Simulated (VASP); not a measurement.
Zr: electron localisation function with PBE+D3(BJ)+U

Zr:

```xyz
1
Lattice="-1.8963 1.8963 1.8963 1.8963 -1.8963 1.8963 1.8963 1.8963 -1.8963" Properties=species:S:1:pos:R:3 pbc="T T T"
Zr    0.0000    0.0000    0.0000
```

This isn't the form of Zr at room conditions, which is hcp.

The cell isn't the ideal one: volume scaled by 1.15.

* Program: VASP 6.6.1
* Task: electron localisation function
* Functional: PBE
* Dispersion: D3(BJ)
* Potentials or basis: VASP PAW PBE potentials, release 54 (Zr_sv)
* Cutoff: 500 eV
* k mesh: 10 × 10 × 10
* Occupations: methfessel-paxton, width 0.2 eV
* Spin: collinear spin, ferromagnetic start
* Starting moments: [0.5] μB
* Hubbard terms: Zr d U = 3 eV
* Further INCAR settings: ALGO = Fast; EDIFF = 1e-06; NBANDS = 10

```
Pressure                                              : -9.2 GPa
Band gap on the k mesh                                : none (metal or under the smearing width)
Net moment                                            : 0.00 μB per cell
Valence electrons inside the program's atomic spheres : Zr 9.54
Dispersion energy per atom                            : -0.447 eV
```

Levels at points of the mesh, in eV from the Fermi level:
Spin up:
```csv
k point,band 3,band 4,band 5,band 6,band 7,band 8,band 9,band 10
"(0.00, 0.00, 0.00)",-27.34,-27.34,-5.49,1.22,1.22,1.22,3.33,3.33
"(0.50, 0.00, 0.00)",-27.52,-27.34,-2.47,-0.29,0.63,3.23,3.85,5.49
"(0.50, 0.50, 0.50)",-27.73,-27.73,-1.89,-1.89,4.96,4.96,5.85,5.86
```
Spin down:
```
           k point  band 3  band 4  band 5  band 6  band 7  band 8  band 9  band 10
(0.00, 0.00, 0.00)  -27.34  -27.34   -5.49    1.23    1.23    1.23    3.33     3.33
(0.50, 0.00, 0.00)  -27.52  -27.34   -2.46   -0.29    0.63    3.24    3.86     5.50
(0.50, 0.50, 0.50)  -27.73  -27.73   -1.89   -1.89    4.96    5.86    5.86     5.86
```

Eigenvalues of the final occupation matrices:
| site | spin | trace | eigenvalues |
| --- | --- | --- | --- |
| site 1 d | 1 | 0.69 | 0.13 0.13 0.14 0.14 0.14 |
| site 1 d | 2 | 0.68 | 0.13 0.13 0.14 0.14 0.14 |

Run time: 43 s on 1 thread of AMD EPYC 7R13 Processor (Zen 3), on a shared host, peak memory 0.13 GiB.

Caveat: pairwise dispersion overbinds metals, which lowers pressure and volume; the U is typed as a test and isn't derived for this compound. The state reached can hang on the start; a lower one may exist.
